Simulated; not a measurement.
# SiC under pressure

Computed with DFT PBE, scalar-relativistic, plane waves, PAW. Cutoff 420 eV, 12×12×6 k-points (Γ-centred), fixed occupations. No spin polarisation. Phonons by linear response, acoustic sum rule imposed.

Relaxed structure:
```
CELL_PARAMETERS angstrom
3.09198 0.00000 0.00000
-1.54599 2.67773 0.00000
0.00000 0.00000 5.07428
ATOMIC_POSITIONS crystal
Si 0.33333 0.66667 0.00458
Si 0.66667 0.33333 0.50458
C 0.33333 0.66667 0.38042
C 0.66667 0.33333 0.88042
```

The cell is relaxed again at 5 and 11 and 22 GPa. How do volume, gap and optical modes at Γ (cm⁻¹, counted from the lowest optical one; a degenerate one stands once) change?

## Answers

```csv
,0 GPa,5 GPa,11 GPa,22 GPa
V/V0,1.000,0.978,0.954,0.917
gap (eV),2.31,2.27,2.22,2.15
"ε∞, mean",7.08,7.02,6.96,6.87
mode 1,257,256,255,252
mode 3,584,597,610,631
mode 4,743,765,790,827
mode 5,743,765,790,833
mode 6,750,769,791,833
mode 7,778,798,821,858
mode 9,815,836,861,902
```

Cost: 4 runs of about 15 core-minutes in all, on Intel Xeon Platinum 8259CL (Skylake/Cascade Lake), Intel Xeon Platinum 8375C (Ice Lake) (shared hosts).